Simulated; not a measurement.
The elements of this relaxed crystal are hidden behind letters.

```
lattice vectors (Å)
   2.2667    1.3087    7.4041
  -2.2667    1.3087    7.4041
   0.0000   -2.6173    7.4041
fractional positions
X 0.9949 0.9949 0.9949
X 0.5048 0.5048 0.5048
Z 0.3759 0.3759 0.3759
Q 0.8743 0.8743 0.8743
```

The calculation used DFT PBE, scalar-relativistic, plane waves, PAW. The final run on the 4-atom cell used 420 eV, a Γ-centred 12×12×12 mesh, 0.01 eV smearing and no spin polarisation.

```
Space group                                 : R3m (No. 160)
Conventional cell                           : a = 4.533 Å, c = 22.212 Å
Volume per atom                             : 32.94 Å³
Density                                     : 5.44 g/cm³
Energy over the elements                    : −0.531 eV/atom
Gap on the 12×12×12 mesh of the 4-atom cell : 0.17 eV
```

Energies are uncorrected and count from the elements' standard states at the same level.

Problem. X is a d-block element of period 5, Z is a p-block element of period 5 and Q is a p-block element of period 4. Which elements are they?

Solution. X = Cd, Z = Te, Q = Se, so the formula is Cd2TeSe. Density times volume gives a mean mass of 5.44 × 32.94/1.6605 = 107.9 u per atom, and this set has 107.8 u. Around Cd on its first site lie 1 Se at 2.68 Å and 3 Te at 2.82 Å; Te has 4 Cd at 2.82–2.86 Å; Se has 4 Cd at 2.68–2.74 Å; 1 more site not described. Other sets within the hints have nearly the same mass, so mass alone doesn't settle it; this one was computed.

These runs have no spin–orbit coupling, which can matter for Te. Kohn–Sham gaps at this level usually fall short of measured ones. The missing spin–orbit coupling can work the other way here. A structure relaxed within its symmetry needn't be a true minimum.

Wall-clock times with 4 atoms in the input, where recorded: PBE single point, 13 s; PBE cell relaxation, 7.9 min. They ran on one thread of Arm Neoverse V2. Launch command: `dft run input.yaml --threads 1 --pin off --max-ram 2560MiB --backend cpu --events-out ev --progress --plain --runs-dir out`. The times give a sense of scale, and aren't a controlled comparison. The hosts were shared with other jobs. The program was a development build.
